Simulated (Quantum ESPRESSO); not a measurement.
Crystal: Mg2Ge.

```
Ge Mg
1.0
     0.00000    3.18900    3.18900
     3.18900    0.00000    3.18900
     3.18900    3.18900    0.00000
Ge Mg
1 2
Direct
  0.00000 0.00000 0.00000
  0.75000 0.75000 0.75000
  0.25000 0.25000 0.25000
```

Base run:

| Item | Value |
| --- | --- |
| Program | Quantum ESPRESSO 7.5 |
| Functional | BLYP |
| Potentials or basis | GBRV 1.5 PBE |
| Cutoff | 612 eV |
| Density cutoff | 4898 eV |
| k mesh | 4 × 4 × 4, shifted |
| Occupations | fermi-dirac, width 0.05 eV |
| Spin | no spin polarisation |

Its results: pressure 2.1 GPa; electronic dielectric tensor (diagonal) 17.98.

Question: After a change of settings the same cell gave: pressure -0.3 GPa; electronic dielectric tensor (diagonal) 18.98. Which change was it?
A. functional from BLYP to PBE
B. functional from BLYP to LDA; potentials or basis from GBRV 1.5 PBE to GBRV 1.5 LDA
C. functional from BLYP to WC

Answer: C.

WC binds more tightly than BLYP, so the same cell stands under less pressure.

Caveats: the potentials were made for another functional, which shifts forces and pressure.

Timing: 6 timed runs behind this (inputs of 3 atoms) took 3.3 to 3.7 min of wall time each (median 3.6 min), on one thread of AMD EPYC 7R43 (Zen 3). The hosts were shared with other jobs, which can slow a run.
